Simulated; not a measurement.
A (001) slab of La2O3 (P-3m1 (No. 164)), 10 planes, outer planes O (top) and O (bottom), with 10 atoms (La4O6) in a surface cell of A = 13.447 Å², as cut from the bulk:

```xyz
10
Lattice="3.9405 0.0000 0.0000 -1.9702 3.4125 0.0000 0.0000 0.0000 25.5766" Properties=species:S:1:pos:R:3 pbc="T T T"
O     0.0000    2.2750    7.5000
La    1.9702    1.1375    8.1640
O     0.0000    0.0000    9.6946
La    0.0000    2.2750   11.2252
O     1.9702    1.1375   11.8892
O     0.0000    2.2750   13.6873
La    1.9702    1.1375   14.3514
O     0.0000    0.0000   15.8820
La    0.0000    2.2750   17.4125
O     1.9702    1.1375   18.0766
```

These are results of DFT PBE, scalar-relativistic, plane waves, PAW, not measurements. Plane waves to 420 eV, a k mesh through Γ of 9×9×1 on the computed 10-atom cell and Gaussian smearing (0.05 eV); no spin polarisation. The cell repeats along c with a dipole correction in the vacuum.

Against the same 10 atoms in the bulk, the slab as cut lies 1.080 eV higher and the relaxed slab 1.066 eV higher.

(1) Work out the surface energy before and after relaxation.

(2) What is the ideal work of this cut, per area?

Answers

(1) The slab has two faces, so γ = (E_slab − N·E_bulk)/(2A), the mean of both. As cut: 1.080/(2 × 13.447) = 0.0402 eV/Å², and 1 eV/Å² = 16.02 J/m², so γ = 0.64 J/m². Relaxed: 1.066/(2 × 13.447) = 0.0396 eV/Å² = 0.63 J/m². Relaxation recovers 1.3 % of the cost of cutting.

(2) Griffith's ideal work is 2γ: 1.29 J/m² if the new faces stay rigid, 1.27 J/m² if they relax. Other cuts parallel to this plane can cost less. One thickness was run, 10 planes, so γ can still shift with it.

Wall time of the runs, where recorded: PBE single point (2 runs, 5 to 10 atoms), 4.3 to 9.5 s each on 4 threads of Arm Neoverse V1; PBE cell relaxation (5 atoms), 24 s on 4 threads of Intel Xeon at 2.5 GHz (Skylake/Cascade Lake); PBE relaxation (10 atoms), 28 s on 4 threads of Arm Neoverse V1. The times give a sense of scale, and aren't a controlled comparison. The hosts were shared with other jobs. The program was a development build.
